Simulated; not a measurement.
# NaTiO2 (R-3m): further runs

One crystal, NaTiO2, is run at these levels: PBE; tasks: single point.

All numbers are computed with an electronic-structure code; they aren't measurements. Logs are shortened: lines on timing, memory, paths and dates and some standing lists are left out, and cuts for length are marked.

**1. The structure**

The structure is trigonal, space group R-3m (No. 166). Conventional cell: a = 3.013 Å, b = 3.013 Å, c = 16.197 Å, α = 90.00°, β = 90.00°, γ = 120.00°. Ti (site symmetry -3m) has 6 O at 2.07 Å as nearest neighbours. Na (site symmetry -3m) is surrounded by 6 O at 2.35 Å. O (site symmetry 3m) is surrounded by 3 Ti at 2.07 Å and 3 Na at 2.35 Å.

The cell comes from a database or a generator and needn't be the stable form of this composition.

**2. Single point, PBE**

input.yaml reads:

```yaml
crystal:
  lattice:
    - [1.50659145, 0.8698309792, 5.3990454898]
    - [-1.50659145, 0.8698309792, 5.3990454898]
    - [0.0, -1.7396619584, 5.3990454898]
  atoms:
    - { symbol: Ti, position: [0.5, 0.5, 0.5] }
    - { symbol: Na, position: [0.0, 0.0, 0.0] }
    - { symbol: O, position: [0.23619639, 0.23619639, 0.23619639] }
    - { symbol: O, position: [0.76380361, 0.76380361, 0.76380361] }
hamiltonian:
  xc: pbe
  pseudopotentials: { kind: paw }
kpoints:
  mp_grid: { grid: [10, 10, 10] }
scf:
  occupations: { method: gaussian, width: 0.018 }
output:
  forces: true
  stress: true
  eigenvalues: true
```

Potentials or basis: built-in PAW.

The run is started by

```console
dft run input.yaml --threads 2 --pin off --max-ram 5632MiB --backend cpu --events-out ev --progress --plain --runs-dir out
```

Output:

```text
Warning: RAYON_NUM_THREADS=2 ignored (pool sized by the plan → 2); use --threads N
basis.fft_grid_basis auto: the FFT boxes are laid along the combinations [[1, 0, -1], [0, 1, -1], [0, 0, 1]] of the cell's own vectors, 3.013, 3.013 and 5.672 Å long. The dense box has 24×24×40 points. Along the cell's own vectors, as sized, it would have 40×40×40, 2.78 times as many. Of the 12 symmetry operations that the crystal satisfies within crystal.symmetry.tolerance (time reversal apart; of a slab, those that keep its plane) the dense box along the cell's own vectors carries 12, and the one as laid loses 8 of those. basis.fft_grid_basis: typed keeps the cell's own vectors: state it where this run's energies or levels are differenced outside the engine with another run's, or held beside a run that keeps those vectors.
Engine: dft, x86_64-unknown-linux-gnu
Pseudopotentials: kind: paw
Pseudopotential: Ti, paw, valence charge 12, recommended cutoff 420 eV (normal), Ti.paw
Pseudopotential: Na, paw, valence charge 9, recommended cutoff 420 eV (normal), Na.paw
Pseudopotential: O, paw, valence charge 6, recommended cutoff 420 eV (normal), O.paw
Functional definition: PBE
  parameter kappa = 0.804
  parameter beta = 0.06672455060314922
  exchange = pbe_x(kappa = kappa, mu = beta*pi^2/3)
  correlation = pbe_c(beta = beta)
Crystal: 4 atoms, lattice volume = 42.452 Å³
Basis set: ecut = 420 eV, 799 PW (Γ), FFT grids on a1−a3, a2−a3, a3, exchange–correlation on 48×48×80 points (8 copies of the dense FFT grid, shifted against one another)
Bands: 21, of which v1, the nominal top of the filled ones, is band 17 counted from 1 (16 counted from 0)
Symmetry: 12 space group operations
Space group: R-3m (ITA 166), of the structure as read, at distance tolerance 3.5e-5 Å
k-points: 116 of 1000
Non-local potential: Ti, projectors of the file, l = 0: 3, l = 1: 2, l = 2: 3, l = 3: 1
Non-local potential: Na, projectors of the file, l = 0: 3, l = 1: 2, l = 2: 1
Non-local potential: O, projectors of the file, l = 0: 2, l = 1: 2, l = 2: 1
PAW form: soft (Blöchl's): semilocal exchange-correlation on the pseudo side does not see the compensation charge
PAW one-centre angular grid: Ti, 590 points (default); XC on 64 Gauss nodes
PAW one-centre angular grid: Na, 110 points (default); XC on 64 Gauss nodes
PAW one-centre angular grid: O, 110 points (default); XC on 64 Gauss nodes
Initial density: superposition of atomic densities (neutral atoms: chi_scale 0, normalization atom), corrected by the library's trained network
Initial wavefunctions: pseudopotential atomic-orbital guess
Functional: x = pbe(κ = 0.804, μ = 0.2195149727645171), c = pbe(β = 0.06672455060314922)
SCF iter   1: F=—  HF=-5125.746572 eV  |F-HF|=—  |Δ(HF+E_count)|=         —  Δρ=3.75e-3  dr2=4.20e-3  ethr=1.77e-3  ⟨swp⟩=5.6  Hψ=9931  notcnv=0
preconditioner: auto → LDOS  [metal: Δε(μ)=0.009 eV  Ē_g=14.628 eV  σ=0.018 eV  W_gap=0.26  n_scr=16 (ndim 8)  ℏωp=27.3 eV  f_vac=0.034  D(μ)=2.76/eV (n_scr^D=28)  β→1.0]
SCF iter   2: F=—  HF=-5125.746353 eV  |F-HF|=—  |Δ(HF+E_count)|=   2.18e-4  Δρ=2.12e-3  dr2=1.39e-3  ethr=1.27e-5  ⟨swp⟩=2.0  Hψ=4616  notcnv=0  defer=47
SCF iter   3: F=—  HF=-5125.745958 eV  |F-HF|=—  |Δ(HF+E_count)|=   3.95e-4  Δρ=3.36e-4  dr2=5.26e-5  ethr=4.21e-6  ⟨swp⟩=2.0  Hψ=3820  notcnv=0  defer=47
SCF iter   4: F=—  HF=-5125.745940 eV  |F-HF|=—  |Δ(HF+E_count)|=   1.83e-5  Δρ=1.39e-4  dr2=9.35e-6  ethr=1.60e-7  ⟨swp⟩=2.0  Hψ=3286  notcnv=0  defer=47
SCF iter   5: F=—  HF=-5125.745940 eV  |F-HF|=—  |Δ(HF+E_count)|=   1.67e-7  Δρ=5.66e-5  dr2=1.67e-6  ethr=2.83e-8  ⟨swp⟩=2.1  Hψ=3460  notcnv=0  defer=47
SCF iter   6: F=-5125.745940 eV  HF=-5125.745940 eV  |F-HF|=2.81e-8  |Δ(HF+E_count)|=   3.08e-7  Δρ=1.33e-5  dr2=3.83e-8  ethr=3.03e-10  ⟨swp⟩=4.2  Hψ=10825  notcnv=0
SCF 1 converged in 6 iterations: F = -5125.745940 eV  dr2 = 3.83e-8
SCF converged after 6 iterations
Free energy (F): -5125.745940 eV
Harris-Foulkes:  -5125.745940 eV  (|F-HF|=2.81e-8)
Internal energy: -5125.745487 eV  (E = F + TS)
E sigma→0 (E₀):  -5125.745713 eV
Entropy (-TS):   -0.000453 eV (-0.113 meV/atom)
Fermi energy:    11.852602 eV
--- Per-component energies (eV) ---
  E_band       = -333.683869
  E_kinetic    = 747.186816
  E_local      = -2509.605598  (includes V_loc(G=0)·N_el)
  E_nonlocal   = 217.736928
  E_hartree    = 927.558640
  E_xc         = -286.781721
  E_vxc        = -364.091723  (∫ρ·V_xc dr)
  E_paw        = -1625.834688  (= ΣΔE_a)
  E_vpaw       = -280.039961  (= ΣTr[D̂ρ^β])
  E_aug_tail   = 0.005069  (compensation charges beyond the density's cutoff)
  E_ewald      = -2596.010933
  E_smearing   = -0.000453  (= −TS)
  E_closure    = -0.000000  (closes the sum)
  Σ components = -5125.745940   (vs F -5125.745940, Δ=0.00e0)
--- Forces (eV/Å), atoms counted from 1 ---
  atom   1  Ti     0.00000000    -0.00000000    -0.00000000
  atom   2  Na     0.00000000    -0.00000000     0.00000000
  atom   3  O      0.00000000    -0.00000000     0.21212089
  atom   4  O     -0.00000000     0.00000000    -0.21212089
  max |Σ_I F_I| component: 9.25e-18 eV/Å
--- Stress (GPa, compression-positive) ---
       -0.307993       0.000000       0.000000
        0.000000      -0.307993      -0.000000
        0.000000      -0.000000       6.133813
  P = ⅓ Tr σ = 1.8393 GPa (18.393 kbar)
--- Band table (eV; the first three rows and the last of 116) ---
  k-point 0: bands = ["-46.5287", "-40.7973", "-22.7979", "-22.6245", "-22.6245", "-12.7847", "-12.6418", "-12.6418", "-8.7226", "-7.4341", "4.1358", "5.9193", "5.9193", "7.6118", "8.0595", "8.0595", "11.9923", "11.9923", "12.6174", "13.8550", "14.8236"]
  k-point 1: bands = ["-46.5228", "-40.7951", "-22.7859", "-22.6738", "-22.6341", "-12.7758", "-12.6690", "-12.6466", "-8.6114", "-7.4700", "4.3014", "5.7269", "5.9726", "7.5651", "7.7293", "7.9118", "11.9752", "12.1604", "12.6533", "14.1998", "14.7234"]
  k-point 2: bands = ["-46.5072", "-40.7894", "-22.8025", "-22.7525", "-22.6592", "-12.7533", "-12.7362", "-12.6592", "-8.3288", "-7.5526", "4.7148", "5.4382", "6.0932", "6.5229", "7.6030", "7.7856", "11.8434", "12.5328", "12.8132", "14.1725", "14.8700"]
  k-point 115: bands = ["-46.5287", "-40.7974", "-22.7970", "-22.6245", "-22.6245", "-12.8099", "-12.6418", "-12.6418", "-8.4883", "-7.6751", "4.8995", "5.9565", "5.9565", "6.3804", "7.9903", "7.9903", "12.0047", "12.0047", "12.6684", "14.8684", "14.8684"]
```

It took 4.4 s on 2 threads of Intel Xeon at 2.70GHz, shared host; peak memory 0.41 GiB.

What came out:

- Free energy: -5125.7459 eV
- Pressure: 1.8 GPa
- Largest force: 0.212 eV/Å
- Band gap on the k mesh: none (metal or under the smearing width)

Forces in eV/Å, atoms in the order of the input:
```
Ti   0.000  0.000  0.000
Na   0.000  0.000  0.000
O    0.000  0.000  0.212
O    0.000  0.000 -0.212
```

Caveat: the pressure holds a Pulay correction of +0.6 GPa for the finite cutoff; an odd number of electrons without spin polarisation forces a metal; a magnetic or distorted state may lie lower; semilocal functionals often make such compounds metallic where correlation or magnetic order opens a gap, which also shifts bond lengths.

**3. Single point, PBE**

Changes to input.yaml since step 2:

```diff
@@ -16,3 +16,3 @@
 scf:
-  occupations: { method: gaussian, width: 0.018 }
+  occupations: { method: gaussian, width: 0.019 }
 output:
```

Potentials or basis: built-in PAW.

The run is started by

```console
dft run input.yaml --threads 2 --pin off --max-ram 5632MiB --backend cpu --events-out ev --progress --plain --runs-dir out
```

It took 4 s on 2 threads of Intel Xeon at 2.70GHz, shared host; peak memory 0.41 GiB.

Results (log left out):

```
Free energy            : -5125.7460 eV
Pressure               : 1.8 GPa
Largest force          : 0.212 eV/Å
Band gap on the k mesh : none (metal or under the smearing width)
```

Forces on the atoms (eV/Å):
```
Ti   0.000  0.000  0.000
Na   0.000  0.000  0.000
O    0.000  0.000  0.212
O    0.000  0.000 -0.212
```

Stress tensor (GPa, compression positive):
```
-0.31  0.00  0.00
 0.00 -0.31  0.00
 0.00  0.00  6.13
```

Levels at points of the mesh, in eV from the Fermi level:
| k point | band 13 | band 14 | band 15 | band 16 | band 17 | band 18 | band 19 | band 20 | band 21 |
| --- | --- | --- | --- | --- | --- | --- | --- | --- | --- |
| (0.00, 0.00, 0.00) | -5.93 | -4.24 | -3.79 | -3.79 | 0.14 | 0.14 | 0.76 | 2.00 | 2.97 |
| (0.00, 0.00, -0.50) | -5.89 | -5.71 | -4.99 | -4.58 | -0.49 | 1.39 | 1.45 | 3.07 | 3.29 |
| (0.00, -0.50, -0.50) | -5.71 | -5.59 | -4.74 | -4.59 | -0.75 | 1.39 | 1.47 | 3.26 | 3.31 |
| (-0.50, -0.50, -0.50) | -5.90 | -5.47 | -3.86 | -3.86 | 0.15 | 0.15 | 0.82 | 3.02 | 3.02 |

Caveat: the pressure holds a Pulay correction of +0.6 GPa for the finite cutoff; an odd number of electrons without spin polarisation forces a metal; a magnetic or distorted state may lie lower; semilocal functionals often make such compounds metallic where correlation or magnetic order opens a gap, which also shifts bond lengths.

**4. Single point, PBE**

Changes to input.yaml since step 3:

```diff
@@ -16,3 +16,3 @@
 scf:
-  occupations: { method: gaussian, width: 0.019 }
+  occupations: { method: gaussian, width: 0.02 }
 output:
```

Potentials or basis: built-in PAW.

The run is started by

```console
dft run input.yaml --threads 2 --pin off --max-ram 5632MiB --backend cpu --events-out ev --progress --plain --runs-dir out
```

Output:

```text
Warning: RAYON_NUM_THREADS=2 ignored (pool sized by the plan → 2); use --threads N
basis.fft_grid_basis auto: the FFT boxes are laid along the combinations [[1, 0, -1], [0, 1, -1], [0, 0, 1]] of the cell's own vectors, 3.013, 3.013 and 5.672 Å long. The dense box has 24×24×40 points. Along the cell's own vectors, as sized, it would have 40×40×40, 2.78 times as many. Of the 12 symmetry operations that the crystal satisfies within crystal.symmetry.tolerance (time reversal apart; of a slab, those that keep its plane) the dense box along the cell's own vectors carries 12, and the one as laid loses 8 of those. basis.fft_grid_basis: typed keeps the cell's own vectors: state it where this run's energies or levels are differenced outside the engine with another run's, or held beside a run that keeps those vectors.
[... 4 set-up lines as earlier in the session ...]
[... 58 lines left out ...]
  max |Σ_I F_I| component: 2.78e-17 eV/Å
--- Stress (GPa, compression-positive) ---
       -0.308268       0.000000       0.000000
        0.000000      -0.308268      -0.000000
        0.000000      -0.000000       6.134422
  P = ⅓ Tr σ = 1.8393 GPa (18.393 kbar)
--- Band table (eV; the first three rows and the last of 116) ---
  k-point 0: bands = ["-46.5288", "-40.7973", "-22.7979", "-22.6246", "-22.6246", "-12.7847", "-12.6418", "-12.6418", "-8.7225", "-7.4341", "4.1358", "5.9192", "5.9192", "7.6118", "8.0595", "8.0595", "11.9923", "11.9923", "12.6174", "13.8550", "14.8235"]
  k-point 1: bands = ["-46.5228", "-40.7951", "-22.7859", "-22.6738", "-22.6342", "-12.7758", "-12.6690", "-12.6466", "-8.6114", "-7.4700", "4.3014", "5.7269", "5.9726", "7.5651", "7.7293", "7.9118", "11.9752", "12.1604", "12.6533", "14.1998", "14.7234"]
  k-point 2: bands = ["-46.5072", "-40.7894", "-22.8025", "-22.7524", "-22.6592", "-12.7533", "-12.7362", "-12.6592", "-8.3288", "-7.5526", "4.7148", "5.4382", "6.0932", "6.5229", "7.6030", "7.7857", "11.8434", "12.5328", "12.8132", "14.1725", "14.8700"]
  k-point 115: bands = ["-46.5287", "-40.7973", "-22.7970", "-22.6246", "-22.6246", "-12.8099", "-12.6418", "-12.6418", "-8.4883", "-7.6751", "4.8995", "5.9565", "5.9565", "6.3805", "7.9903", "7.9903", "12.0047", "12.0047", "12.6684", "14.8684", "14.8684"]
```

It took 4.8 s on 2 threads of Intel Xeon at 2.70GHz, shared host; peak memory 0.41 GiB.

What came out:

| Item | Value |
| --- | --- |
| Free energy | -5125.7460 eV |
| Pressure | 1.8 GPa |
| Largest force | 0.212 eV/Å |
| Band gap on the k mesh | none (metal or under the smearing width) |

Forces in eV/Å, atoms in the order of the input:
```
Ti   0.000  0.000  0.000
Na   0.000  0.000  0.000
O    0.000  0.000  0.212
O    0.000  0.000 -0.212
```

Stress tensor (GPa, compression positive):
```
-0.31  0.00  0.00
 0.00 -0.31  0.00
 0.00  0.00  6.13
```

Caveat: the pressure holds a Pulay correction of +0.6 GPa for the finite cutoff; an odd number of electrons without spin polarisation forces a metal; a magnetic or distorted state may lie lower; semilocal functionals often make such compounds metallic where correlation or magnetic order opens a gap, which also shifts bond lengths.

**5. Single point, PBE**

Changes to input.yaml since step 4:

```diff
@@ -16,3 +16,3 @@
 scf:
-  occupations: { method: gaussian, width: 0.02 }
+  occupations: { method: gaussian, width: 0.021 }
 output:
```

The run is started by

```console
dft run input.yaml --threads 2 --pin off --max-ram 5632MiB --backend cpu --events-out ev --progress --plain --runs-dir out
```

Run time: 4.9 s. Hardware: 2 threads of Intel Xeon at 2.70GHz, shared host; peak memory 0.42 GiB.

It converged, with:

* Free energy: -5125.7460 eV
* Pressure: 1.8 GPa
* Largest force: 0.212 eV/Å
* Band gap on the k mesh: none (metal or under the smearing width)

Forces in eV/Å, atoms in the order of the input:
```
Ti   0.000  0.000  0.000
Na   0.000  0.000  0.000
O    0.000  0.000  0.212
O    0.000  0.000 -0.212
```

Stress tensor (GPa, compression positive):
```
-0.31  0.00  0.00
 0.00 -0.31  0.00
 0.00  0.00  6.13
```

Levels at points of the mesh, in eV from the Fermi level:
| k point | band 15 | band 16 | band 17 | band 18 | band 19 | band 20 |
| --- | --- | --- | --- | --- | --- | --- |
| (0.00, 0.00, 0.00) | -3.79 | -3.79 | 0.14 | 0.14 | 0.76 | 2.00 |
| (0.00, 0.00, -0.50) | -4.99 | -4.58 | -0.49 | 1.39 | 1.45 | 3.07 |
| (0.00, -0.50, -0.50) | -4.74 | -4.59 | -0.75 | 1.39 | 1.47 | 3.26 |
| (-0.50, -0.50, -0.50) | -3.86 | -3.86 | 0.15 | 0.15 | 0.82 | 3.02 |

Caveat: the pressure holds a Pulay correction of +0.6 GPa for the finite cutoff; an odd number of electrons without spin polarisation forces a metal; a magnetic or distorted state may lie lower; semilocal functionals often make such compounds metallic where correlation or magnetic order opens a gap, which also shifts bond lengths.

**6. Summary**

| smearing | gap on the mesh (eV) | pressure (GPa) | largest force (eV/Å) |
| --- | --- | --- | --- |
| gaussian 0.018 eV | none | 1.8 | 0.21 |
| gaussian 0.019 eV | none | 1.8 | 0.21 |
| gaussian 0.02 eV | none | 1.8 | 0.21 |
| gaussian 0.021 eV | none | 1.8 | 0.21 |

Alike in all rows: task single point; level PBE; potentials or basis built-in PAW; no spin polarisation; cell as given; k mesh 10 × 10 × 10; cutoff (eV) 420.

Every run on the cell as given and a fine mesh finds a metal.

Caveats: an odd number of electrons without spin polarisation forces a metal; a magnetic or distorted state may lie lower; semilocal functionals often make such compounds metallic where correlation or magnetic order opens a gap, which also shifts bond lengths.

Absolute energies hang on the potentials; compare differences alone.
